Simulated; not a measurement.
The system is NiSb (Breithauptite).

```xyz
4
Lattice="3.9280 0.0000 0.0000 -1.9640 3.4017 0.0000 0.0000 0.0000 5.1200" Properties=species:S:1:pos:R:3 pbc="T T T"
Sb    1.9640    1.1339    3.8400
Sb    0.0000    2.2678    1.2800
Ni    0.0000    0.0000    2.5600
Ni    0.0000    0.0000    0.0000
```

Base run:

* Program: an electronic-structure code
* Functional: PBE
* Potentials or basis: all-electron LAPW, scalar-relativistic
* Cutoff: 269 eV
* Density cutoff: 1076 eV
* Basis error allowed: 0.002 eV/atom
* k mesh: 8 × 8 × 5
* Occupations: fermi-dirac, width 0.05 eV
* Spin: collinear spin, ferromagnetic start
* Starting moments: [0.0, 0.0, 1.0, 1.0] μB

Its results: pressure 3.7 GPa; net moment 0.00 μB per cell.

Question: The run is repeated on the same cell with these changes: functional from PBE to r2SCAN. What comes out?

Answer: Pressure 0.1 GPa; net moment 0.00 μB per cell.

Not every run made on this cell is shown here.

Wall times with 4 atoms in the input: PBE band structure, 31 s; r2SCAN band structure, 46 s. They ran on 4 threads of Arm Neoverse V1. The times give a sense of scale, and aren't a controlled comparison. The hosts were shared, so the times are rough. The program was a development build.
